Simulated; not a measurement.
A 3-atom cell of K₂S started from a crystallographic database, relaxed with r2SCAN in a PAW code: space group Fm-3m (No. 225), cubic; conventional cell a = 7.405 Å, 33.84 Å³ an atom. K is surrounded by 4 S at 3.21 Å; S is surrounded by 8 K at 3.21 Å. It was then strained (isotropic on every length). Unstrained, HSE06 gives 3.309 eV (X → Γ, 4×4×4 mesh), and the band edges keep their places in every row. Stress is positive in compression. Spin-unpolarised throughout; all numbers are computed.

```tsv
strain (%)	ln(V/V₀)	ΔE_g, HSE06 (eV)	Δpressure, r2SCAN (GPa)
-2.68	-0.0815	+0.234	+1.97
-1.12	-0.0338	+0.096	+0.74
+2.95	+0.0872	-0.244	-1.45
```

Problem. Fit ΔE_g = a x + b x² to these rows by least squares, with x = ln(V/V₀).

Solution. The normal equations take Σx² = 1.539e-02, Σx³ = 8.310e-05, Σx⁴ = 1.032e-04, ΣxΔE = -4.359e-02 and Σx²ΔE = -1.914e-04, and give a = -2.84 eV, b = +0.4 eV; the largest residual is 0.000 eV. a is the volume deformation potential of this gap.

Problem. Fit the change of pressure in the same way.

Solution. Δpressure = -20.5 x + (45) x² GPa. So B₀ = 20.5 GPa and B′ ≈ 2 × 45/20.5 = 4.4; two terms over so wide a range bias B₀ by a few per cent and B′ by more; the gap's pressure coefficient at zero is −a/B₀ = +139 meV/GPa, with HSE06's a and r2SCAN's B₀.

Problem. Predict the withheld row at -1.72 % (x = -0.0520).

Solution. ΔE_g ≈ -2.84 × (-0.0520) + (0.4) × (-0.0520)² = +0.149 eV, and Δpressure ≈ +1.19 GPa. The runs give +0.149 eV and +1.18 GPa, off by 0.000 eV and -0.01 GPa.

The meshes of the hybrids are coarse, so their gaps aren't converged to the digits shown.

Wall times with 3 atoms in the input: r2SCAN single point (5 runs), 1.6 to 2.9 s each; HSE06 single point (5 runs), 17 to 31 s each. They ran on 4 threads of various Arm Neoverse and Intel Xeon processors. Launch command: `dft run input.yaml --threads 4 --pin off --max-ram 5529MiB --backend cpu --events-out ev --progress --plain --runs-dir out`. The times give a sense of scale, and aren't a controlled comparison. The hosts were shared, so the times are rough. The program was a development build.
